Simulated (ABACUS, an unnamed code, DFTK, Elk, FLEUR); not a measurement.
**Equation of state of LiH under PBE**

```
Li H
1.0
     0.00000    2.03675    2.03675
     2.03675    0.00000    2.03675
     2.03675    2.03675    0.00000
Li H
1 1
Direct
  0.00000 0.00000 0.00000
  0.50000 0.50000 0.50000
```

The cell was scaled at fixed shape and fractions and run with the unnamed code, unnamed-code PAW (earlier soft set), cutoff 420 eV; PBE, k mesh 11 × 11 × 11 on the cell of 2 atoms, fermi-dirac occupations of 0.05 eV, no spin polarisation, no spin-orbit coupling. Energies are those that the program minimises, any entropy of the smearing included.

```tsv
V (Å³/atom)	energy over the lowest row (meV/atom)
7.9422	0.090
8.1112	0.000
8.2802	0.683
8.4492	?
8.6181	4.128
8.7871	6.769
8.9561	9.946
```

Task: Fit the third-order Birch-Murnaghan form, give V0, B0 and B′, and predict the energy left open.

Result: With y = (V0/V)^(2/3), E = E0 + (9 V0 B0/16) [(y - 1)³ B′ + (y - 1)² (6 - 4y)]. Least squares through the rows shown give V0 = 8.0454 Å³/atom, E0 = -0.063 meV, B0 = 36.45 GPa (1 eV/Å³ = 160.218 GPa) and B′ = 3.39, with a largest miss of 0.003 meV. At V = 8.4492 the form with these constants gives 2.082 meV; the run gave 2.085 meV an atom. Other set-ups at this level, from all their volumes (Å³/atom, GPa): ABACUS, PseudoDojo NC SR 0.4.1 PBE standard, plane waves: V0 8.042, B0 36.3; DFTK, PseudoDojo SR PBE 0.4.1 standard (PBE): V0 8.044, B0 36.28; Elk, all-electron APW+lo, large basis: V0 8.039, B0 36.08; FLEUR, all-electron, FLAPW: V0 8.036, B0 35.88.

Wall-clock times with 2 atoms in the input, where recorded: PBE equation of state in the unnamed code, 3.7 s on one thread. The times give a sense of scale. The hosts were shared, so the times are rough. The unnamed code was a development build.
